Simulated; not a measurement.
Bulk modulus against equilibrium volume per atom in crystals of space group P6_3/mmc

Energy against volume at fixed shape and fractional coordinates by the named method, from the given cell, third-order Birch-Murnaghan fit where the minimum lies in the range, no spin or spin-orbit, a sheet repeats along a, b. The results are calculated, by an electronic-structure code.

Settings of every row: method PBE; periodic directions 3; potentials PAW; wave cutoff 420 eV; smearing width 0 eV.

Limits: cells from prototypes or lists of computed structures, which needn't be the stable phases (all rows); cells and atoms come from relaxations with PBE.

Each row is one crystal in space group P6_3/mmc (No. 194) with 4 atoms in the cell and the same ratio of atoms; x is the equilibrium volume per atom, y the bulk modulus.

```
row  formula  k mesh  equilibrium volume per atom (Å³)  bulk modulus (GPa)
  1      MgO   9x9x6                            11.375               124.2
  2      CaO   6x6x4                            16.693                85.7
  3      SrO   6x6x4                            20.659                69.1
  4      MgS   6x6x4                            21.494                59.7
  5     ZnSe   6x6x4                            23.792                55.1
  6     MgSe   6x6x4                            25.146                48.6
  7      BaO   6x6x4                            25.200                56.3
  8      CaS   6x6x4                            28.349                44.9
  9      SnS   6x6x4                            30.848                   ?
 10     PbSe   6x6x4                            36.778                36.1
```

Question: what bulk modulus should SnS (row 9) have?

Worked estimate. Within a structure type the bulk modulus often falls roughly as a power of the volume, so take logarithms of both. The shown rows have ln x = 2.431, 2.815, 3.028, 3.068, 3.169, 3.225, 3.227, 3.345, 3.605 and ln y = 4.822, 4.451, 4.236, 4.089, 4.009, 3.884, 4.031, 3.804, 3.586. The means are 3.101 and 4.101; the sums about them are S_xx = 0.8865 and S_xy = -0.9666, so the exponent is -1.09, and the standard deviation about the line is 5.6 %. Row 9 has ln x = 3.429, so ln y = 4.101 − 1.09 × (3.429 − 3.101) = 3.743 and y = 42.2 GPa.

The calculation gave 41.7 GPa. The line lies 0.5 GPa too high, within two standard deviations. The line sums up these rows, a set chosen because a line describes it; it is no law, within this structure type or beyond it.

Time and hardware: 50 timed runs behind this (PBE single point; inputs of 4 atoms) took 0.74 to 3.5 s of wall time each (median 1.6 s), on 2 threads of various Arm Neoverse processors. Launch command: `dft run input.yaml --threads 2 --pin off --max-ram 2764MiB --backend cpu --events-out ev --progress --plain --runs-dir out`. The hosts were shared with other jobs. The program was a development build.
